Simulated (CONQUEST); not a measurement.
The system is HgTe.

```
CELL_PARAMETERS angstrom
4.49720 0.00000 0.00000
0.00000 4.49720 0.00000
0.00000 0.00000 6.36000
ATOMIC_POSITIONS crystal
Hg 0.00000 0.00000 0.00000
Hg 0.50000 0.50000 0.50000
Te 0.00000 0.00000 0.50000
Te 0.50000 0.50000 0.00000
```

Measurements of this composition are mostly on another form, of space group No. 216.

| Quantity | Value |
| --- | --- |
| Program | CONQUEST 1.3 |
| Task | single point |
| Functional | PBE |
| Potentials or basis | PseudoDojo NC PBE, DZP, grid cutoff 120 Ha |
| k mesh | 6 × 6 × 4 |
| Occupations | fermi-dirac, width 0.05 eV |
| Spin | no spin polarisation |

On this cell: pressure -3.0 GPa; largest force zero by symmetry; band gap on the k mesh none (metal or under the smearing width).

The same run follows on a disturbed copy (atoms moved at random, drawn with an rms of 0.05 Å):

```xyz
4
Lattice="4.4972 0.0000 0.0000 0.0000 4.4972 0.0000 0.0000 0.0000 6.3600" Properties=species:S:1:pos:R:3 pbc="T T T"
Hg    0.0580    4.4246    6.3579
Hg    2.3066    2.1760    3.1779
Te    2.2266    2.2356    0.0390
Te    4.4752    4.4842    3.2190
```

Problem. What changes?

Solution. The energy (extrapolated to zero smearing) moves by +2.3 meV/atom; pressure -2.8 GPa; largest force 0.104 eV/Å; band gap on the k mesh none (metal or under the smearing width).

Forces on the atoms (eV/Å):
```
Hg  -0.080  0.058  0.032
Hg  -0.080  0.058  0.032
Te   0.074 -0.059 -0.019
Te   0.074 -0.059 -0.019
```

The forces don't sum to zero, so they hold noise of the program's grid.

Caveats: the box holds several primitive cells, so bands are folded and the points are those of the box's own zone; the basis of atomic orbitals isn't converged, which shifts pressures, moduli and gaps.

Of two timed runs behind this (PBE single point), the shorter took 43 s of wall time and the longer 45 s, on one thread of Intel Xeon Platinum 8375C (Ice Lake). Launch command: `Conquest`. The hosts were shared, so the times are rough.
